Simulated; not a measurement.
Runs of the program on LuSb. Symmetry: Fm-3m, No. 225, cubic system. The conventional cell has a = 6.079 Å, b = 6.079 Å, c = 6.079 Å, α = 90.00°, β = 90.00°, γ = 90.00°. Lu (site symmetry m-3m) is surrounded by 6 Sb at 3.04 Å. Around Sb (site symmetry m-3m) lie 6 Lu at 3.04 Å. The cell is a database's computed one.

| task | level | spin | cell | k mesh | cutoff (eV) | points for each segment of the path | gap on the mesh (eV) | pressure (GPa) | relaxed volume (Å³/atom) |
| --- | --- | --- | --- | --- | --- | --- | --- | --- | --- |
| relaxation of cell and atoms | PBEsol+D4 | off | relaxed | 8 × 8 × 8 | 420 | - | none | 0.0 | 26.48 |
| relaxation of cell and atoms | RPBE+D3(BJ) | off | relaxed | 8 × 8 × 8 | 420 | - | - | 0.0 | (a) |
| band structure | r2SCAN | SOC, no magnetisation | as given | 6 × 6 × 6 | 500 | 14 | none | -0.3 | - |
| relaxation of cell and atoms | PBEsol+D3(BJ) | off | relaxed | 8 × 8 × 8 | 420 | - | - | 0.0 | 25.87 |

Alike in all rows: potentials or basis built-in PAW; smearing fermi-dirac 0.05 eV.

Problem. Estimate the missing entries.

Solution. (a) 21.86.

Caveats: the PAW data sets come from PBE, with cores solved anew for the run's functional, which leaves a small shift of forces and pressure; the plane-wave basis is chosen anew once the cell has moved, so the energies of steps on either side of that aren't comparable (some runs); pairwise dispersion overbinds metals, which lowers pressure and volume (some runs); the volume moved by over 15 % (some runs).

A k mesh can miss the band edges, and rows without SOC leave out spin-orbit coupling on Lu, Sb.

A gap of «none» marks a metal or a gap under the smearing width.

Runs at the PBE level aren't shown here.

Wall times with 2 atoms in the input: PBEsol+D3(BJ) cell relaxation, 3.8 s; PBEsol+D4 cell relaxation, 4.2 s; RPBE+D3(BJ) cell relaxation, 5.3 s; r2SCAN band structure with spin-orbit coupling, 36 s. They ran on 2 threads of Intel Xeon 6975P-C (Granite Rapids). Launch command: `dft run input.yaml --threads 2 --pin off --max-ram 5632MiB --backend cpu --events-out ev --progress --plain --runs-dir out`. Each time covers all that its run computed. The hosts were shared, so the times are rough. The program was a development build.
